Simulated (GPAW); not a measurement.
Runs of GPAW 26.7.0 on Zn. It takes space group Fm-3m (No. 225, cubic). The conventional cell has a = 3.930 Å, b = 3.930 Å, c = 3.930 Å, α = 90.00°, β = 90.00°, γ = 90.00°. Around Zn (site symmetry m-3m) lie 12 Zn at 2.78 Å. This isn't the form of Zn at room conditions, which is hcp.

```tsv
task	level	potentials or basis	cell	k mesh	cutoff (eV)	maxiter	convergence	response ecut	frequency	extrapolate	mesh quality	gap on the mesh (eV)	pressure (GPa)	relaxed volume (Å³/atom)
single point	LDA	the program's PAW data sets (release 1.2.1) made for this functional, pw	as given	9 × 9 × 9	500	120	default	-	-	-	not flagged	none	(a)	-
G0W0 quasiparticle levels	LDA	the program's PAW data sets (release 1.2.1) made for this functional, pw	as given	6 × 6 × 6	500	150	-	150 eV	full	no	coarse	none	-	-
band structure	PBEsol	PAW data sets generated in the run's folder for this functional, pw	as given	12 × 12 × 12	600	150	-	-	-	-	not flagged	-	-5.4	-
relaxation of cell and atoms	PBEsol	PAW data sets generated in the run's folder for this functional, pw	relaxed	12 × 12 × 12	600	150	density=1e-05 forces=0.0001	-	-	-	not flagged	none	-0.1	14.08
relaxation of cell and atoms	PBEsol+D3(BJ)+ATM	PAW data sets generated in the run's folder for this functional, pw	relaxed	12 × 12 × 12	600	150	density=1e-05 forces=0.0001	-	-	-	not flagged	none	0.0	13.54
```

Alike in all rows: no spin polarisation; smearing fermi-dirac 0.05 eV.

Question: Estimate the missing entries.

Answer: (a) -9.0.

Caveats: some runs use coarse meshes; the real-space grid changes only in steps as the cell moves (some runs); the cutoff is short for stress and forces, so pressures can be off by a GPa or more (some runs); G0W0 is unreliable with partly filled bands (some runs); the long-wavelength limit can be off by several per cent where d states take part (some runs); pairwise dispersion overbinds metals, which lowers pressure and volume (some runs).

A k mesh can miss the band edges.

A gap of «none» marks a metal or a gap under the smearing width.

Not every run made on this cell is shown here.

Cost: 5 timed runs behind this took 3.7 s to 2.2 min of wall time each (median 35 s), on one thread of Arm Neoverse V1 or Arm Neoverse V2. Among them: LDA single point, 3.7 s; PBEsol band structure, 14 s; PBEsol cell relaxation, 35 s. The times give a sense of scale, and aren't a controlled comparison. The hosts were shared with other jobs.
